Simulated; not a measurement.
## What a change of settings does to a run on GaAs

The cell is COD entry 9008845, as deposited and not checked against the literature; nothing was relaxed.

First run: DFT, PBE, all-electron PAW with datasets made for the crystal, scalar-relativistic.

Command: `dft run input.yaml --threads 1 --pin off --max-ram 2048MiB --backend cpu --events-out ev --progress --plain --runs-dir out` The run took 18 s on 1 thread of Arm Neoverse V1, on a shared host, peak memory 0.5 GiB.

```yaml
crystal:
  lattice:
    - [0.0, 2.82685, 2.82685]
    - [2.82685, 0.0, 2.82685]
    - [2.82685, 2.82685, 0.0]
  atoms:
    - { symbol: Ga, position: [0.0, 0.0, 0.0] }
    - { symbol: As, position: [0.75, 0.75, 0.75] }
kpoints:
  mp_grid: { grid: [11, 11, 11] }
  band_path:
    path:
      - [0.0, 0.0, 0.0]
      - [-0.5, -0.5, 0.0]
      - [-0.375, -0.375, 0.25]
      - [-0.375, 0.0, 0.375]
      - [0.0, 0.0, 0.0]
      - [0.0, 0.0, 0.5]
      - [-0.5, -0.25, 0.25]
      - [-0.5, -0.5, 0.0]
    npoints: 8
scf:
  occupations: { method: fermi_dirac, width: 0.05 }
hamiltonian:
  xc: pbe
  pseudopotentials: { kind: all_electron, datasets: crystal }
output:
  forces: true
  stress: true
  eigenvalues: true
  efg: { contact_densities: true }
```

Result: converged; pressure 3.29 GPa; gap on the k mesh 0.52 eV (the mesh can miss the band edges); 8 SCF iterations.

The input is then changed:

```diff
@@ -8,5 +8,5 @@
     - { symbol: As, position: [0.75, 0.75, 0.75] }
 kpoints:
-  mp_grid: { grid: [11, 11, 11] }
+  mp_grid: { grid: [6, 6, 6] }
   band_path:
     path:
@@ -25,4 +25,5 @@
   xc: pbe
   pseudopotentials: { kind: all_electron, datasets: crystal }
+  dispersion: d3bjatm
 output:
   forces: true
```

(1) What does the second run give?

Answers

(1) It converged; pressure 1.03 GPa; gap on the k mesh 0.52 eV; 8 SCF iterations.
